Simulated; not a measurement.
# CsSbF$_{6}$: input and output

input.yaml

```yaml
crystal:
  lattice:
    - [3.99145012, 2.30446655, 2.78115801]
    - [-3.99145012, 2.30446655, 2.78115801]
    - [0.0, -4.6089331, 2.78115801]
  atoms:
    - { symbol: Cs, position: [0.5, 0.5, 0.5] }
    - { symbol: Sb, position: [0.0, 0.0, 0.0] }
    - { symbol: F, position: [0.1993, 0.2839, 0.9179] }
    - { symbol: F, position: [0.9179, 0.1993, 0.2839] }
    - { symbol: F, position: [0.2839, 0.9179, 0.1993] }
    - { symbol: F, position: [0.8007, 0.7161, 0.0821] }
    - { symbol: F, position: [0.0821, 0.8007, 0.7161] }
    - { symbol: F, position: [0.7161, 0.0821, 0.8007] }
  symmetry: { tolerance: 0.0003 }
kpoints:
  mp_grid: { grid: [5, 5, 5], shift: [0, 0, 0] }
  band_path:
    path:
      - [0.0, 0.0, 0.0]
      - [0.5, 0.0, 0.0]
      - [0.5, -0.5, 0.5]
      - [0.40941686, -0.59058314, 0.40941686]
      - [0.40941686, 0.40941686, 0.40941686]
      - [0.0, 0.0, 0.0]
      - [0.5, -0.5, 0.0]
    npoints: 10
magnetization:
  spin_polarized: false
scf:
  occupations: { method: fermi_dirac }
  lower_state_search: "off"
  max_iter: 200
hamiltonian:
  pseudopotentials: { kind: paw }
  xc: r2scan
basis:
  ecutwfc: 500
  fft_grid_basis: typed
output:
  forces: true
  stress: true
  eigenvalues: true
  bader: true
  populations: true
  elf: true
  write_potential: true
  volumetric_format: npy
  dos:
    e_range: [-12, 8]
    de: 0.05
    projected: { site_lists: { Cs: [Cs], F: [F], Sb: [Sb] } }
checkpoint:
  read: saved_state
```

The saved state is an earlier solution for the same cell, perhaps on another mesh. 

Output (shortened):

```
Warning: crystal.lattice misses the space group found at crystal.symmetry.tolerance 3.0e-4 in a digit that the deck types, which is why this is a warning: making the lattice exact moves one of its numbers by a whole unit of that number's last typed decimal, or more. The operation that it misses by the most changes a squared length by the fraction 1.31e-6.
Pseudopotentials: kind: paw
Pseudopotential: Cs, paw, valence charge 9, recommended cutoff 500 eV (meta_gga), Cs.paw
Pseudopotential: Sb, paw, valence charge 15, recommended cutoff 500 eV (meta_gga), Sb.paw
Pseudopotential: F, paw, valence charge 7, recommended cutoff 500 eV (meta_gga), F.paw
Functional definition: r2SCAN
  exchange = r2scan_x(k0 = k0, k1 = k1, a1 = a1)
  correlation = r2scan_c
Crystal: 8 atoms, lattice volume = 153.489 Å³
Basis set: ecut = 500 eV, 3869 PW (Γ), exchange–correlation on 160×160×160 points (64 copies of the dense FFT grid, shifted against one another)
Bands: 41, of which v1, the nominal top of the filled ones, is band 33 counted from 1 (32 counted from 0)
Symmetry: 6 space group operations
Space group: R-3 (ITA 148), of the structure as read, at distance tolerance 1.6e-3 Å
k-points: 23 of 125
Initial density: read from a saved state, or passed on in memory by an earlier SCF of this step, an earlier step, the calling program or the single point that the run made first
Functional: x = r2scan, c = r2scan; τ floored in thin density (d = 2e-4 eV/Å³)
Free energy (F): -17048.5755 eV
Harris-Foulkes:  -17048.5755 eV  (|F-HF|=7.98e-8)
Internal energy: -17048.5755 eV  (E = F + TS)
E sigma→0 (E₀):  -17048.5755 eV
Fermi energy:    2.6525 eV
--- Per-component energies (eV) ---
  E_band       = -684.4555
  E_kinetic    = 1598.9777
  E_local      = -7411.9786  (includes V_loc(G=0)·N_el)
  E_nonlocal   = 840.3568
  E_hartree    = 3061.1497
  E_xc         = -763.3712
  E_vxc        = -935.9523  (∫ρ·V_xc dr)
  E_paw        = -10925.8860  (= ΣΔE_a)
  E_vpaw       = -963.8404  (= ΣTr[D̂ρ^β])
  E_aug_tail   = 0.0062  (compensation charges beyond the density's cutoff)
  E_vtau       = 65.6753  (kinetic-family band-sum trace: ∫τ·v_τ [+ j·A + Jᵃ·Aᵃ] dr)
  E_ewald      = -3448.1977
  E_core_change = 0.3676  (= ΣΔE_core)
  E_smearing   =  0.0000  (= −TS)
--- Stress (GPa, compression-positive) ---
        0.0381       0.0000       0.0000
        0.0000       0.0381       0.0000
        0.0000       0.0000      -0.5234
  P = ⅓ Tr σ = -0.1491 GPa (-1.491 kbar)
--- Bader charges: 8 sites ---
  site symbol  charge [e]  shift [e]
     0     Cs      0.9665     0.0000
     1     Sb      3.4048     0.0234
     2      F     -0.7285     0.0039
     3      F     -0.7286     0.0039
     4      F     -0.7286     0.0039
     5      F     -0.7286     0.0039
     6      F     -0.7286     0.0039
     7      F     -0.7286     0.0039
```

Origin: a database entry at a rescaled volume.

Cost: the run behind this (8 atoms in its input) needed 55 s (wall time) on one thread (processor not recorded). The program was a development build.
